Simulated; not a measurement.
## MgSe: the effect of functional

The system is MgSe.

```
Se Mg
1.0
     4.22147    0.00000    0.00000
    -2.11073    3.65590    0.00000
     0.00000    0.00000    6.81672
Se Mg
2 2
Direct
  0.33333 0.66667 0.37669
  0.66667 0.33333 0.87669
  0.33333 0.66667 0.99831
  0.66667 0.33333 0.49831
```

The cell comes from a database or a generator and needn't be the stable form of this composition.

Alike in all runs:

```yaml
Program: an electronic-structure code
Task: equation of state
Potentials_or_basis: all-electron LAPW, scalar-relativistic
Basis_error_allowed: 0.002 eV/atom
k_mesh: 7 × 7 × 4
Occupations: fermi-dirac, width 0.05 eV
Spin: no spin polarisation
```

Q: One run gave: V0 of scaled cells 26.15 Å³/atom; B0 47 GPa. Which functional did it use?
A. LDA
B. r2SCAN
C. PBEsol

A: C.

```tsv
functional	V0 of scaled cells (Å³/atom)	B0 (GPa)
LDA	25.32	51
PBEsol	26.15	47
r2SCAN	26.29	50
```

Caveats: the cell was scaled at fixed shape and fractional positions, which overstates the stiffness of a crystal with free parameters, most of all of layers and chains.

Not every run made on this cell is shown here.

Wall times with 4 atoms in the input: LDA equation of state, 94 s; PBEsol equation of state, 1.7 min; r2SCAN equation of state, 1.9 min. They ran on 2 threads of Arm Neoverse V2. This isn't a like-for-like benchmark. The hosts were shared, and the program was a development build.
